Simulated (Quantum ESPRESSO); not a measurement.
# TaP (P-6m2) in Quantum ESPRESSO: single point with PBEsol

Aim: the single point of TaP with PBEsol.

Everything below comes from runs of Quantum ESPRESSO 7.5. Logs are shortened: lines on timing, memory, paths and dates and some standing lists are left out, and cuts for length are marked.

### 1 The structure

The structure is hexagonal, space group P-6m2 (No. 187). Conventional cell: a = 3.320 Å, b = 3.320 Å, c = 3.312 Å, α = 90.00°, β = 90.00°, γ = 120.00°. Ta (site symmetry -6m2) has 6 P at 2.53 Å as nearest neighbours. Around P (site symmetry -6m2) lie 6 Ta at 2.53 Å.

Measurements of this composition are mostly on another form, of space group No. 109.

### 2 Single point, PBEsol

scf.in reads:

```
&CONTROL
  calculation = 'scf'
  prefix = 'pwscf'
  outdir = './tmp'
  pseudo_dir = './pseudo'
/
&SYSTEM
  ibrav = 0
  nat = 2
  ntyp = 2
  ecutwfc = 58
  nbnd = 15
  occupations = 'smearing'
  smearing = 'fd'
  degauss = 0.00367493
  force_symmorphic = .true.
/
&ELECTRONS
  conv_thr = 4d-10
  electron_maxstep = 120
  mixing_beta = 0.5
/
ATOMIC_SPECIES
Ta   180.9479 Ta.upf
P     30.9738 P.upf
CELL_PARAMETERS angstrom
   3.3203021954    0.0000000000    0.0000000000
  -1.6601510977    2.8754660495    0.0000000000
   0.0000000000    0.0000000000    3.3120109500
ATOMIC_POSITIONS crystal
Ta     0.6666666667    0.3333333333    0.0000000000
P      0.0000000000    0.0000000000    0.5000000000
K_POINTS automatic
12 12 8 0 0 0
```

nscf.in reads:

```
&CONTROL
  calculation = 'nscf'
  prefix = 'pwscf'
  outdir = './tmp'
  pseudo_dir = './pseudo'
/
&SYSTEM
  ibrav = 0
  nat = 2
  ntyp = 2
  ecutwfc = 58
  nbnd = 159
  occupations = 'smearing'
  smearing = 'fd'
  degauss = 0.00367493
  force_symmorphic = .true.
/
&ELECTRONS
  conv_thr = 1d-08
  diago_full_acc = .true.
  diago_thr_init = 1d-06
/
ATOMIC_SPECIES
Ta   180.9479 Ta.upf
P     30.9738 P.upf
CELL_PARAMETERS angstrom
   3.3203021954    0.0000000000    0.0000000000
  -1.6601510977    2.8754660495    0.0000000000
   0.0000000000    0.0000000000    3.3120109500
ATOMIC_POSITIONS crystal
Ta     0.6666666667    0.3333333333    0.0000000000
P      0.0000000000    0.0000000000    0.5000000000
K_POINTS automatic
3 3 4 0 0 0
```

Potentials or basis: PseudoDojo 0.4.1 SR PBEsol standard.

Launch:

```bash
$ OMP_NUM_THREADS=1 pw.x -in scf.in > scf.out
$ OMP_NUM_THREADS=1 pw.x -in nscf.in > nscf.out
```

scf.out:

```text
This program is part of the open-source Quantum ESPRESSO suite
     for quantum simulation of materials; please cite
[... 9 lines left out ...]
     --------------------
     sticks:   dense  smooth     PW     G-vecs:    dense   smooth      PW
     Sum         637     637    199                12727    12727    2183

     Using Slab Decomposition

     bravais-lattice index     =            0
     lattice parameter (alat)  =       6.2745  a.u.
     unit-cell volume          =     213.3901 (a.u.)^3
     number of atoms/cell      =            2
     number of atomic types    =            2
     number of electrons       =        18.00
     number of Kohn-Sham states=           15
     kinetic-energy cutoff     =      58.0000  Ry
     charge density cutoff     =     232.0000  Ry
     scf convergence threshold =      4.0E-10
     mixing beta               =       0.5000
     number of iterations used =            8  plain     mixing
     Exchange-correlation= PBESOL
                           (   1   4  10   8   0   0   0)

     celldm(1)=   6.274462  celldm(2)=   0.000000  celldm(3)=   0.000000
     celldm(4)=   0.000000  celldm(5)=   0.000000  celldm(6)=   0.000000

     crystal axes: (cart. coord. in units of alat)
               a(1) = (   1.000000   0.000000   0.000000 )
               a(2) = (  -0.500000   0.866025   0.000000 )
               a(3) = (   0.000000   0.000000   0.997503 )

     reciprocal axes: (cart. coord. in units 2 pi/alat)
               b(1) = (  1.000000  0.577350 -0.000000 )
               b(2) = (  0.000000  1.154701  0.000000 )
               b(3) = (  0.000000 -0.000000  1.002503 )

     PseudoPot. # 1 for Ta read from file:
     Ta.upf
     Pseudo is Norm-conserving + core correction, Zval = 13.0
     Generated using ONCVPSP code by D. R. Hamann
     Using radial grid of 1432 points,  8 beta functions with:
                l(1) =   0
                l(2) =   0
                l(3) =   1
                l(4) =   1
                l(5) =   2
                l(6) =   2
                l(7) =   3
                l(8) =   3

     PseudoPot. # 2 for P  read from file:
     P.upf
     Pseudo is Norm-conserving + core correction, Zval =  5.0
     Generated using ONCVPSP code by D. R. Hamann
     Using radial grid of 1298 points,  6 beta functions with:
                l(1) =   0
                l(2) =   0
                l(3) =   1
                l(4) =   1
                l(5) =   2
                l(6) =   2

     atomic species   valence    mass     pseudopotential
     Ta               13.00   180.94790     Ta( 1.00)
     P                 5.00    30.97380     P ( 1.00)

     12 Sym. Ops. (no inversion) found

   Cartesian axes

     site n.     atom                  positions (alat units)
         1        Ta     tau(   1) = (   0.5000000   0.2886751   0.0000000  )
         2        P      tau(   2) = (   0.0000000   0.0000000   0.4987514  )

     number of k points=    95  Fermi-Dirac smearing, width (Ry)=  0.0037
                       cart. coord. in units 2pi/alat
        k(    1) = (   0.0000000   0.0000000   0.0000000), wk =   0.0017361
        k(    2) = (   0.0000000   0.0000000   0.1253129), wk =   0.0034722
        k(    3) = (   0.0000000   0.0000000   0.2506258), wk =   0.0034722
        k(    4) = (   0.0000000   0.0000000   0.3759388), wk =   0.0034722
        k(    5) = (   0.0000000   0.0000000  -0.5012517), wk =   0.0017361
        k(    6) = (   0.0000000   0.0962250   0.0000000), wk =   0.0104167
[... 87 lines left out ...]
        k(   94) = (   0.3333333   0.5773503   0.3759388), wk =   0.0069444
        k(   95) = (   0.3333333   0.5773503  -0.5012517), wk =   0.0034722

     Dense  grid:    12727 G-vectors     FFT dimensions: (  32,  32,  32)

     Initial potential from superposition of free atoms

     starting charge      17.9990, renormalised to      18.0000
     Starting wfcs are   14 randomized atomic wfcs +    1 random wfcs

     Self-consistent Calculation

     iteration #  1     ecut=    58.00 Ry     beta= 0.50
     Davidson diagonalization with overlap
     ethr =  1.00E-02,  avg # of iterations =  4.6

     Threshold (ethr) on eigenvalues was too large:
     Diagonalizing with lowered threshold

     Davidson diagonalization with overlap
     ethr =  3.51E-04,  avg # of iterations =  2.1

     total energy              =    -144.13928765 Ry
     estimated scf accuracy    <       0.06470815 Ry

     iteration #  2     ecut=    58.00 Ry     beta= 0.50
     Davidson diagonalization with overlap
     ethr =  3.59E-04,  avg # of iterations =  2.3

     total energy              =    -144.15435321 Ry
     estimated scf accuracy    <       0.01103091 Ry

     iteration #  3     ecut=    58.00 Ry     beta= 0.50
     Davidson diagonalization with overlap
     ethr =  6.13E-05,  avg # of iterations =  2.6

     total energy              =    -144.15607736 Ry
     estimated scf accuracy    <       0.00100976 Ry

     iteration #  4     ecut=    58.00 Ry     beta= 0.50
     Davidson diagonalization with overlap
     ethr =  5.61E-06,  avg # of iterations =  3.8

     total energy              =    -144.15611865 Ry
     estimated scf accuracy    <       0.00002664 Ry

     iteration #  5     ecut=    58.00 Ry     beta= 0.50
     Davidson diagonalization with overlap
     ethr =  1.48E-07,  avg # of iterations =  2.1

     total energy              =    -144.15612308 Ry
     estimated scf accuracy    <       0.00000119 Ry

     iteration #  6     ecut=    58.00 Ry     beta= 0.50
     Davidson diagonalization with overlap
     ethr =  6.59E-09,  avg # of iterations =  2.2

     total energy              =    -144.15612333 Ry
     estimated scf accuracy    <       0.00000002 Ry

     iteration #  7     ecut=    58.00 Ry     beta= 0.50
     Davidson diagonalization with overlap
     ethr =  1.29E-10,  avg # of iterations =  3.5

     total energy              =    -144.15612334 Ry
     estimated scf accuracy    <          4.0E-09 Ry

     iteration #  8     ecut=    58.00 Ry     beta= 0.50
     Davidson diagonalization with overlap
     ethr =  2.21E-11,  avg # of iterations =  2.0

     total energy              =    -144.15612334 Ry
     estimated scf accuracy    <          9.3E-10 Ry

     iteration #  9     ecut=    58.00 Ry     beta= 0.50
     Davidson diagonalization with overlap
     ethr =  5.16E-12,  avg # of iterations =  2.0

     End of self-consistent calculation

          k = 0.0000 0.0000 0.0000 (  1593 PWs)   bands (ev):

   -52.3676 -18.8516 -18.7192 -18.7192   2.0703  12.4295  13.2311  13.2311
    14.9273  17.7080  17.7080  20.2707  20.2707  20.4081  24.2774

          k = 0.0000 0.0000 0.1253 (  1605 PWs)   bands (ev):

   -52.3664 -18.8889 -18.7161 -18.7161   2.3245  11.7786  13.3532  13.3532
    15.2007  16.8994  16.8994  20.7497  20.9273  20.9273  24.6460

          k = 0.0000 0.0000 0.2506 (  1599 PWs)   bands (ev):

   -52.3636 -18.9777 -18.7085 -18.7085   3.0376  10.2378  13.6630  13.6630
    15.8260  15.8260  16.1659  20.6356  20.6356  21.4371  25.7130

          k = 0.0000 0.0000 0.3759 (  1611 PWs)   bands (ev):

   -52.3608 -19.0649 -18.7010 -18.7010   4.0312   8.5832  13.9292  13.9292
    15.2836  15.2836  17.5980  19.5688  19.5688  22.2504  25.4710

          k = 0.0000 0.0000-0.5013 (  1588 PWs)   bands (ev):

   -52.3596 -19.1006 -18.6978 -18.6978   4.6728   7.7034  13.9634  13.9634
    15.2478  15.2478  18.4746  19.0552  19.0552  23.1421  23.7050

          k = 0.0000 0.0962 0.0000 (  1589 PWs)   bands (ev):

   -52.3666 -18.8488 -18.7408 -18.7242   2.1994  12.3630  13.0580  13.3285
    14.5998  17.6386  18.1186  19.6171  20.0964  21.0138  24.0851

          k = 0.0000 0.0962 0.1253 (  1603 PWs)   bands (ev):

   -52.3655 -18.8858 -18.7374 -18.7210   2.4475  11.8393  12.9860  13.4319
    14.8375  16.8383  17.3685  20.4076  20.8349  21.4133  23.9311

          k = 0.0000 0.0962 0.2506 (  1598 PWs)   bands (ev):

   -52.3626 -18.9741 -18.7294 -18.7134   3.1405  10.3127  13.2781  13.6690
    15.2482  15.8269  16.8475  20.4558  20.8110  22.0363  24.7403

          k = 0.0000 0.0962 0.3759 (  1595 PWs)   bands (ev):

   -52.3598 -19.0607 -18.7214 -18.7058   4.0941   8.6967  13.6264  13.7953
    15.0933  15.4026  17.7634  19.4559  19.8705  22.7849  25.6979
[... 76 lines left out ...]
          k = 0.0000 0.3849-0.5013 (  1600 PWs)   bands (ev):

   -52.3490 -19.0502 -18.9206 -18.7511   4.9601   9.5181  11.5897  12.4481
    14.2379  17.5924  19.2027  19.2203  22.4571  22.9186  24.2587

          k = 0.0000 0.4811 0.0000 (  1586 PWs)   bands (ev):

   -52.3541 -19.0114 -18.8120 -18.7877   4.4813   9.0784  12.5668  13.0269
    14.6167  16.8639  18.8298  19.1975  20.6633  21.9109  24.1448

          k = 0.0000 0.4811 0.1253 (  1587 PWs)   bands (ev):

   -52.3530 -19.0059 -18.8456 -18.7843   4.5813   9.1662  12.0267  13.6435
    13.9989  17.4146  18.9329  19.5474  19.5934  23.0081  24.1481

          k = 0.0000 0.4811 0.2506 (  1580 PWs)   bands (ev):

   -52.3503 -18.9927 -18.9259 -18.7759   4.8038   9.3817  11.5514  13.0720
    14.3499  18.0178  18.0674  19.9614  20.6213  22.7972  24.8387

          k = 0.0000 0.4811 0.3759 (  1591 PWs)   bands (ev):

   -52.3476 -19.0055 -18.9790 -18.7674   4.9919   9.6788  11.2484  12.4219
    14.6381  18.1063  18.4326  20.4784  21.6328  22.0976  24.1148

          k = 0.0000 0.4811-0.5013 (  1594 PWs)   bands (ev):

   -52.3464 -19.0378 -18.9737 -18.7639   5.0573   9.8893  11.0603  12.1937
    14.6102  18.5575  19.3646  19.6046  21.2378  23.2757  23.4790

          k = 0.0000-0.5774 0.0000 (  1586 PWs)   bands (ev):

   -52.3532 -19.0317 -18.8091 -18.7926   4.7741   8.7395  12.4651  12.9134
    14.7111  16.8115  19.2129  19.6066  20.7323  21.3113  23.5895

          k = 0.0000-0.5774 0.1253 (  1592 PWs)   bands (ev):

   -52.3520 -19.0261 -18.8426 -18.7891   4.8463   8.8398  11.9633  13.5961
    13.9979  17.6258  19.1101  19.3889  19.9750  22.1489  24.3198

          k = 0.0000-0.5774 0.2506 (  1580 PWs)   bands (ev):

   -52.3493 -19.0124 -18.9224 -18.7806   4.9876   9.1294  11.5547  13.0114
    14.4483  17.9509  18.5817  20.0343  20.2289  22.5904  24.9634

          k = 0.0000-0.5774 0.3759 (  1594 PWs)   bands (ev):

   -52.3466 -19.0014 -18.9983 -18.7722   5.0762   9.6062  11.2000  12.3401
    14.8818  18.0482  18.9408  20.1797  21.8358  21.8567  23.5247

          k = 0.0000-0.5774-0.5013 (  1596 PWs)   bands (ev):

   -52.3455 -19.0333 -18.9929 -18.7687   5.0967  10.0013  10.8692  12.1066
    14.8950  19.0356  19.4278  19.7975  20.5076  23.1403  23.5820

          k = 0.0833 0.1443 0.0000 (  1597 PWs)   bands (ev):

   -52.3648 -18.8435 -18.7797 -18.7345   2.4506  11.9885  13.0635  13.4885
    14.1418  17.4862  18.7553  18.8705  19.7887  21.8713  24.0466

          k = 0.0833 0.1443 0.1253 (  1593 PWs)   bands (ev):

   -52.3637 -18.8802 -18.7759 -18.7313   2.6862  11.8815  12.4679  13.5095
    14.4711  16.6993  17.9897  19.8675  20.6357  22.3023  23.6258

          k = 0.0833 0.1443 0.2506 (  1608 PWs)   bands (ev):

   -52.3609 -18.9673 -18.7671 -18.7235   3.3383  10.4437  12.6889  13.5877
    14.9103  15.8113  17.4612  20.2536  21.1005  22.9529  23.9111

          k = 0.0833 0.1443 0.3759 (  1597 PWs)   bands (ev):

   -52.3581 -19.0528 -18.7583 -18.7158   4.2125   8.9127  13.1254  13.5298
    14.8259  15.6578  18.0137  19.3443  20.4279  23.6402  25.7644

          k = 0.0833 0.1443-0.5013 (  1596 PWs)   bands (ev):

   -52.3569 -19.0878 -18.7547 -18.7125   4.7335   8.1643  13.2806  13.4968
    14.7149  15.7330  18.6971  18.8237  19.9793  24.3235  24.7108

          k = 0.0833 0.2406 0.0000 (  1598 PWs)   bands (ev):

   -52.3617 -18.8454 -18.8343 -18.7532   2.9252  11.2066  13.2353  13.5643
    13.7757  17.2179  18.0677  19.4342  19.6422  22.8384  24.4125

          k = 0.0833 0.2406 0.1253 (  1603 PWs)   bands (ev):

   -52.3605 -18.8707 -18.8405 -18.7499   3.1350  11.3516  12.2420  13.4556
    14.3051  16.5533  18.5309  19.4193  20.3336  23.2142  23.9815

          k = 0.0833 0.2406 0.2506 (  1597 PWs)   bands (ev):

   -52.3578 -18.9555 -18.8308 -18.7419   3.7033  10.6099  11.8745  13.3507
    14.6129  16.0612  18.0824  20.1222  21.3260  22.9446  24.5869

          k = 0.0833 0.2406 0.3759 (  1596 PWs)   bands (ev):
[... 229 lines left out ...]
          k = 0.2500 0.5292-0.5013 (  1576 PWs)   bands (ev):

   -52.3442 -19.0271 -18.9419 -18.8548   5.2722   9.8162  10.4333  12.6916
    14.9472  18.8678  19.4999  20.3550  20.3985  22.7264  22.9206

          k = 0.3333 0.5774 0.0000 (  1596 PWs)   bands (ev):

   -52.3514 -18.9533 -18.9212 -18.8038   5.2556   9.3025  10.9674  12.6296
    15.4522  16.7785  17.4267  17.6192  23.7747  25.1014  26.1658

          k = 0.3333 0.5774 0.1253 (  1593 PWs)   bands (ev):

   -52.3502 -18.9480 -18.9169 -18.8368   5.2681   9.6678  10.7387  12.1658
    15.1628  17.5841  17.6134  18.2856  23.1499  24.3455  25.7110

          k = 0.3333 0.5774 0.2506 (  1584 PWs)   bands (ev):

   -52.3475 -18.9352 -18.9155 -18.9067   5.2951  10.2334  10.6747  11.3471
    15.0369  18.0010  19.1141  19.5386  21.9926  22.2337  25.1068

          k = 0.3333 0.5774 0.3759 (  1593 PWs)   bands (ev):

   -52.3448 -18.9931 -18.9224 -18.8964   5.3172   9.7861  10.7448  11.9908
    15.1391  18.3897  20.0700  20.3801  20.6257  21.6835  23.6135

          k = 0.3333 0.5774-0.5013 (  1584 PWs)   bands (ev):

   -52.3437 -19.0249 -18.9170 -18.8921   5.3246   9.6150  10.5340  12.7314
    15.2154  18.2365  19.5258  20.5334  21.5444  21.6205  22.7694

     the Fermi energy is    15.4906 ev

!    total energy              =    -144.15612334 Ry
     estimated scf accuracy    <          6.4E-12 Ry
     smearing contrib. (-TS)   =      -0.00014383 Ry
     internal energy E=F+TS    =    -144.15597951 Ry

     The total energy is F=E-TS. E is the sum of the following terms:
     one-electron contribution =     -21.27880456 Ry
     hartree contribution      =      19.08270945 Ry
     xc contribution           =     -33.63763658 Ry
     ewald contribution        =    -108.32224782 Ry

     convergence has been achieved in   9 iterations

=------------------------------------------------------------------------------=
   JOB DONE.
=------------------------------------------------------------------------------=
```

It took 40 s on 1 thread of Arm Neoverse V2, shared host; peak memory 0.07 GiB.

Results:

```
Band gap on the k mesh, mean-field level : none (metal or under the smearing width)
```

Caveat: the k mesh is coarse (spacing up to 0.73 Å⁻¹), so the values aren't converged. Spin-orbit coupling is left out, which matters for the levels of Ta.
